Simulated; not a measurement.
CCl4 on a (110) slab of AlAs (F-43m (No. 216)), 4 planes, outer planes AlAs (top) and AlAs (bottom), 1 a cell of 45.4 Å², relaxed and still whole (its atoms last):

```xyz
21
Lattice="8.0104 0.0000 0.0000 0.0000 5.6642 0.0000 0.0000 0.0000 26.8972" Properties=species:S:1:pos:R:3 pbc="T T T"
Al    2.0026    2.8321    8.0000
Al    6.0078    2.8321    8.0000
As    4.0052    1.4160    8.0000
As    0.0000    1.4160    8.0000
Al    4.0052    0.0000   10.0026
Al    0.0000    0.0000   10.0026
As    6.0078    4.2481   10.0026
As    2.0026    4.2481   10.0026
Al    6.0190    2.8592   12.1154
Al    2.0065    2.8365   12.0820
As    0.0017    1.4359   12.0188
As    4.0187    1.4446   12.0147
Al    0.0166   -0.4014   13.5773
Al    4.0201   -0.4093   13.5494
As    2.0239    4.0505   14.2116
As    6.0186    4.0794   14.2596
Cl   -0.0724    3.0213   17.2988
C     1.3442    2.0212   17.6748
Cl    1.0749    1.1339   19.1912
Cl    1.5912    0.8268   16.3404
Cl    2.7954    3.0331   17.8222
```

The calculation used DFT PBE+D3(BJ), scalar-relativistic, plane waves, PAW. Plane waves to 420 eV, a k mesh through Γ of 2×3×1 on the computed 21-atom cell and Gaussian smearing (0.05 eV); no spin polarisation. A dipole correction removes the field between periodic images along c.

It binds with 0.43 eV a molecule against the clean slab and the free molecule (no zero-point or thermal terms); its shortest contact is Cl–As 3.27 Å. Take first-order desorption with no barrier to adsorption, no reaction on the face and an assumed prefactor of 10^13 s⁻¹.

**Question.** How long does a molecule stay at 573 K?

**Answer.** τ = ν⁻¹·exp(E/k_BT) with k_BT = 0.0494 eV: E/k_BT = 8.7, so τ ≈ 6×10^-10 s. At about one hit a site a second (10⁻⁶ mbar) the coverage is near τ × 1 s⁻¹, so a layer needs more than atmospheric pressure.

**Question.** Where does its peak lie in a desorption experiment heated at 2 K/s?

**Answer.** The peak obeys E/(k_B·T_p²) = (ν/β)·exp(−E/k_BT_p). Solving gives T_p ≈ 162 K (E/k_BT_p = 30.9). An error of 0.1 eV in E moves it by about 38 K, and larger molecules have larger prefactors, which lowers it.

**Question.** Is this physisorption or chemisorption?

**Answer.** The tightest contact, Cl–As 3.27 Å, is 1.48 times the sum of covalent radii, and deformation and lateral interaction add up to -0.07 eV; under 0.01 e cross the plane between them. This is physisorption.

The clean reference is an ideal cut relaxed in this small cell. Real faces with dangling bonds reconstruct or are passivated, and a lower clean face would weaken the binding, shorten τ and lower T_p.

Wall-clock times, where recorded: PBE+D3(BJ) cell relaxation (2 atoms), 1.8 s; PBE+D3(BJ) single point (3 runs, 5 to 21 atoms), 3 to 19 s each; PBE+D3(BJ) relaxation (5 runs, 5 to 21 atoms), 9.5 s to 7.2 min each. They ran on 4 threads of various Arm Neoverse and Intel Xeon processors. Launch command of the longest: `dft run input.yaml --threads 4 --pin off --max-ram 10240MiB --backend cpu --events-out ev --progress --plain --runs-dir out`. The times give a sense of scale, and aren't a controlled comparison. The hosts were shared, so the times are rough. The program was a development build.
